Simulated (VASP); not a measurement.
**CrPdO2 under changes of volume**

One of the cells (11.522 Å³/atom); the others are scaled copies at fixed shape and fractional positions:

```
Pd Cr O
1.0
     1.48181    0.85552    6.05926
    -1.48181    0.85552    6.05926
     0.00000   -1.71104    6.05926
Pd Cr O
1 1 2
Direct
  0.00000 0.00000 0.00000
  0.50000 0.50000 0.50000
  0.11133 0.11133 0.11133
  0.88867 0.88867 0.88867
```

The cell is a database's computed one.

* Program: VASP 6.6.1
* Functional: PBE
* Potentials or basis: VASP PAW PBE potentials, release 64 (Pd, Cr_pv, O)
* Cutoff: 520 eV
* k mesh: 10 × 10 × 10
* Occupations: fermi-dirac, width 0.05 eV
* Spin: collinear spin, ferromagnetic start
* Starting moments: [0.0, 3.0, 0.0, 0.0] μB

```csv
volume (Å³/atom),energy over the lowest point (meV/atom),pressure (GPa),moment (μB per cell),largest force (eV/Å)
10.618,50.75,18.7,2.80,0.151
10.844,27.85,13.3,2.80,0.067
11.070,?,?,?,?
11.522,0.00,0.1,2.81,0.157
11.748,2.01,-3.5,2.82,0.223
11.974,8.68,-6.5,2.82,0.286
```

Problem. What does the run at 11.070 Å³/atom give?

Solution. Energy over the lowest point 12.27 meV/atom; pressure 8.4 GPa; moment 2.81 μB per cell; largest force 0.012 eV/Å.

Worked out: A Birch-Murnaghan fit of order 3 (a polynomial in V^(-2/3)) to the other rows has its minimum at 11.54 Å³/atom with B0 = V·E''(V) = 187 GPa and B' = 4.7 at fixed shape and positions, which overstates the stiffness. It gives 12.26 meV/atom at 11.070 Å³/atom, against the run's 12.27, and -dE/dV = 8.6 GPa, against 8.4. A straight line through the other rows of the moment, of slope 0.0165 μB per Å³/atom, gives 2.81 μB, against the run's 2.81.

Energies are extrapolated to zero smearing.

Caveats: a cell with one magnetic atom can't hold antiferromagnetic order, which such compounds often take.

Time and hardware: 6 timed runs behind this (PBE equation of state; inputs of 4 atoms) took 16 to 20 min of wall time each (median 17 min), on one MPI rank of Intel Xeon Platinum 8375C (Ice Lake). Launch command: `mpirun -np 1 vasp_std > vasp.out`. The hosts were shared with other jobs.
